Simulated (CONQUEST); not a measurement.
HfS2 under changes of volume

One of the cells (23.157 Å³/atom); the others are scaled copies at fixed shape and fractional positions:

```
CELL_PARAMETERS angstrom
3.63966 0.00000 0.00000
0.00000 6.05556 0.00000
0.00000 0.00000 6.30408
ATOMIC_POSITIONS crystal
Hf 0.00000 0.00000 0.00000
Hf 0.50000 0.00000 0.50000
S 0.00000 0.23605 0.66667
S 0.50000 0.23605 0.16667
S 0.00000 0.76395 0.33333
S 0.50000 0.76395 0.83333
```

The cell is a database's computed one.

- Program: CONQUEST 1.3
- Functional: PBE
- Potentials or basis: PseudoDojo NC PBE, DZ, grid of 36 × 60 × 60 points
- k mesh: 7 × 5 × 4
- Occupations: fermi-dirac, width 0.05 eV
- Spin: no spin polarisation

```csv
volume (Å³/atom),energy over the lowest point (meV/atom),pressure (GPa),gap on the mesh (eV),largest force (eV/Å)
21.768,?,?,?,?
22.231,26.92,6.7,1.08,0.913
22.694,11.27,4.1,1.08,0.598
23.157,2.56,1.9,1.09,0.315
23.620,0.00,-0.1,1.09,0.055
24.084,3.01,-1.9,1.09,0.187
24.547,11.20,-3.6,1.09,0.422
```

Q: What does the run at 21.768 Å³/atom give?

A: Energy over the lowest point 50.30 meV/atom; pressure 9.5 GPa; gap on the mesh 1.07 eV; largest force 1.241 eV/Å.

Worked out: A Birch-Murnaghan fit of order 3 (a polynomial in V^(-2/3)) to the other rows has its minimum at 23.59 Å³/atom with B0 = V·E''(V) = 99 GPa and B' = 4.1 at fixed shape and positions, which overstates the stiffness. It gives 50.10 meV/atom at 21.768 Å³/atom, against the run's 50.30, and -dE/dV = 9.4 GPa, against 9.5. A straight line through the other rows of the gap, of slope 0.116 eV per unit of ln V, extrapolates to 1.08 eV, against the run's 1.07.

Energies are extrapolated to zero smearing.

Caveats: the atomic basis is small; spin-orbit coupling is left out, which moves the levels of the heavy elements; an odd mesh through Γ misses points on the zone boundary, where band edges often lie; this functional lacks dispersion, which binds the layers, so the pressure and a relaxed spacing across them are unreliable; the basis of atomic orbitals isn't converged, which shifts pressures, moduli and gaps; forces of over 1 eV/Å show positions far from the minimum, so gaps and moduli don't describe the material at rest (some runs).

Time and hardware: 7 timed runs behind this (PBE equation of state) needed 35 to 39 s of wall time each (median 37 s), on one thread of Intel Xeon Platinum 8488C (Sapphire Rapids). Launch command: `Conquest`. The hosts were shared, so the times are rough.
